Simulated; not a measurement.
# SrSn2As2: the cell at several levels of theory

The task here is to estimate one member of a computed series from the others.

Code: an electronic-structure code. PAW datasets, plane waves, zero pressure. Calculated at 0 K for a non-magnetic cell.

1 further run of the same task is left out (for a known fault of the program).

## Starting point

It is trigonal, R-3m (No. 166); a = 4.204 Å, c = 26.726 Å in the conventional setting, 27.27 Å³ an atom. Near Sr stand 6 As at 3.13 Å; near Sn stand 3 As at 2.78 Å; near As stand 3 Sn at 2.78 Å and 3 Sr at 3.13 Å.

As a file:

```cif
data_structure
_symmetry_space_group_name_H-M 'R-3m:H'
_symmetry_Int_Tables_number 166
_cell_length_a 4.2040
_cell_length_b 4.2040
_cell_length_c 26.7260
_cell_angle_alpha 90.000
_cell_angle_beta 90.000
_cell_angle_gamma 120.000
_cell_volume 409.06
loop_
_atom_site_label
_atom_site_type_symbol
_atom_site_symmetry_multiplicity
_atom_site_Wyckoff_symbol
_atom_site_fract_x
_atom_site_fract_y
_atom_site_fract_z
_atom_site_occupancy
Sr1 Sr 3 a 0.00000 0.00000 0.00000 1
Sn1 Sn 6 c 0.33333 0.66667 0.87527 1
As1 As 6 c 0.66667 0.33333 0.74069 1
```

The first run:

input.yaml reads:

```yaml
crystal:
  lattice:
    - [2.102, 1.2135902658, 8.9086666667]
    - [-2.102, 1.2135902658, 8.9086666667]
    - [0.0, -2.4271805317, 8.9086666667]
  atoms:
    - { symbol: Sr, position: [0.0, 0.0, 0.0] }
    - { symbol: Sn, position: [0.2086, 0.2086, 0.2086] }
    - { symbol: Sn, position: [0.7914, 0.7914, 0.7914] }
    - { symbol: As, position: [0.40736, 0.40736, 0.40736] }
    - { symbol: As, position: [0.59264, 0.59264, 0.59264] }
kpoints:
  mp_grid: { grid: [6, 6, 6] }
hamiltonian:
  xc: pbe
scf:
  occupations: { method: fermi_dirac, width: 0.02 }
relax:
  f_tol: 0.005
  cell: {}
```

On the command line:

```sh
dft run input.yaml --threads 4 --pin off --max-ram 9216MiB --backend cpu --events-out ev --progress --plain --runs-dir out
```

Among the steps run: Relaxing with PBE; r2SCAN: cell and atoms; Relaxing with PBEsol; Relaxation with LDA.

One table of the session follows, with a row left open; its other results are not shown here.

It belongs to the step «The cells side by side». 

```
 level  a (Å)   c (Å)  volume (Å³/atom)
   PBE      ?       ?                 ?
r2SCAN  4.243  26.923            27.978
PBEsol  4.215  26.373            27.056
   LDA  4.178  26.028            26.236
```

Q: Estimate the row for PBE from the others.

As computed: a (Å): 4.276; c (Å): 27.184; volume (Å³/atom): 28.700. In the column «a (Å)» it is the highest.

What this shows: The first relaxation changed the volume by +5.2 % from the start. The volume runs from LDA (least) to PBE (most), a spread of 9.4 %, or 3.0 % in length if all axes shared it alike.

Wall time of the runs with 5 atoms in the input: PBE relaxation, 27 s; PBEsol relaxation, 27 s; LDA relaxation, 29 s; r2SCAN relaxation, 58 s. They ran on 4 threads of Intel Xeon at 2.7 GHz. The times give a sense of scale, and aren't a controlled comparison. The hosts were shared with other jobs. The program was a development build.
